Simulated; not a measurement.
Runs of the program on NbRh. The structure is orthorhombic, space group Pmma (No. 51). The conventional cell has a = 4.510 Å, b = 2.813 Å, c = 4.808 Å, α = 90.00°, β = 90.00°, γ = 90.00°. Rh (site symmetry mm2) is surrounded by 8 Nb at 2.74 to 2.83 Å and 4 Rh at 2.80 to 2.81 Å. Around Nb (site symmetry mm2) lie 8 Rh at 2.74 to 2.83 Å and 4 Nb at 2.81 to 2.85 Å.

```csv
task,level,U,cell,cutoff (eV),hubbard projectors,double counting,gap on the mesh (eV),pressure (GPa),largest force (eV/Å)
single point,r2SCAN+U,"Nb d U = 2 eV, Rh d U = 2 eV",as given,500,ortho-atomic (the default),fll (the default),none,7.8,0.79
single point,r2SCAN+U,"Nb d U = 6 eV, Rh d U = 6 eV",as given,500,ortho-atomic (the default),fll (the default),none,17.3,0.85
relaxation of cell and atoms,PBE,-,relaxed,420,-,-,none,0.0,-
single point,r2SCAN+U,"Nb d U = 3 eV, Rh d U = 3 eV",as given,500,ortho-atomic (the default),fll (the default),none,8.8,0.82
single point,r2SCAN+U,"Nb d U = 5 eV, Rh d U = 5 eV",as given,500,ortho-atomic (the default),fll (the default),none,(b),1.03
single point,r2SCAN+U,"Nb d U = 8 eV, Rh d U = 8 eV",as given,500,ortho-atomic (the default),fll (the default),none,33.7,0.86
single point,r2SCAN,-,as given,500,-,-,none,(a),(c)
single point,r2SCAN+U,"Nb d U = 4 eV, Rh d U = 4 eV",as given,500,ortho-atomic (the default),fll (the default),none,10.9,0.97
```

Alike in all rows: potentials or basis built-in PAW; no spin polarisation; k mesh 5 × 7 × 5; smearing fermi-dirac 0.05 eV.

Q: Estimate the missing entries.

A: (a) 6.7; (b) 12.9; (c) 0.73.

Caveats: the PAW data sets come from PBE, with cores solved anew for the run's functional, which leaves a small shift of forces and pressure (some runs); U without spin polarisation on a metal has little footing (some runs); the U is typed as a test and isn't derived for this compound (some runs); the plane-wave basis is chosen anew once the cell has moved, so the energies of steps on either side of that aren't comparable (some runs); forces of over 1 eV/Å show positions far from the minimum, so gaps and moduli don't describe the material at rest (some runs); the pressure on the cell as given is tens of GPa (some runs).

A k mesh can miss the band edges, and the runs leave out spin-orbit coupling on Nb, Rh.

A gap of «none» marks a metal or a gap under the smearing width.

Wall-clock times with 4 atoms in the input: r2SCAN single point, 5.3 s; r2SCAN+U single point (6 runs), 7.4 to 13 s each; PBE cell relaxation, 18 s. They ran on 2 threads of Arm Neoverse V2. Launch command: `dft run input.yaml --threads 2 --pin off --max-ram 5632MiB --backend cpu --events-out ev --progress --plain --runs-dir out`. Each time covers all that its run computed. The hosts were shared, so the times are rough. The program was a development build.
